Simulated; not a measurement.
Al2O3: do energies and stresses tell the same story?

Level of theory: DFT LDA, scalar-relativistic, plane waves, PAW.

Cutoff 420 eV; k points 12×12×12 on the computed 5-atom cell (Γ-centred); Gaussian smearing, width 0.02 eV; no spin polarisation.

Relaxed cell: R3m, a = 2.988 Å, b = 2.988 Å, c = 17.154 Å, α = 90.00°, β = 90.00°, γ = 120.00°, 5 atoms in the primitive cell. This form isn't the usual stable structure of the compound.

Energies at zero smearing and pressures from the stress tensor, at volumes with shape and atoms relaxed:
| V (Å³/atom) | E − E(first) (meV/atom) | P (GPa) |
| --- | --- | --- |
| 8.313 | 0.00 | 16.39 |
| 8.578 | -19.66 | 7.57 |
| 8.844 | -25.77 | -0.01 |
| 9.109 | -20.24 | -6.53 |
| 9.374 | -4.68 | -12.13 |

Check P = −dE/dV between neighbouring volumes, and get the bulk modulus from the pressures alone.

With 1 eV/Å³ = 160.2 GPa:
```tsv
middle V (Å³/atom)	−ΔE/ΔV (GPa)	mean P (GPa)
8.446	11.870	11.980
8.711	3.695	3.779
8.976	-3.343	-3.268
9.241	-9.396	-9.328
```

The two differ by 0.11 GPa at most. The mean of two end pressures misses the average over a step by about ΔV² P″/12, up to 0.11 GPa here; with that taken off 0.01 GPa remains. Around V = 8.844 Å³/atom, the two neighbours give B = −V ΔP/ΔV = 8.844 × 14.09 / 0.531 = 234.9 GPa, against B0 = 234.0 GPa from the Birch–Murnaghan fit of the energies.

Wall time of the runs with 5 atoms in the input, where recorded: LDA fixed-volume relaxation (7 runs), 60 s to 1.9 min each; LDA cell relaxation, 1.8 min; LDA single point, 2.3 min. They ran on one thread of Intel Xeon Platinum 8259CL (Skylake/Cascade Lake). Each time covers all that its run computed. The hosts were shared with other jobs. The program was a development build.
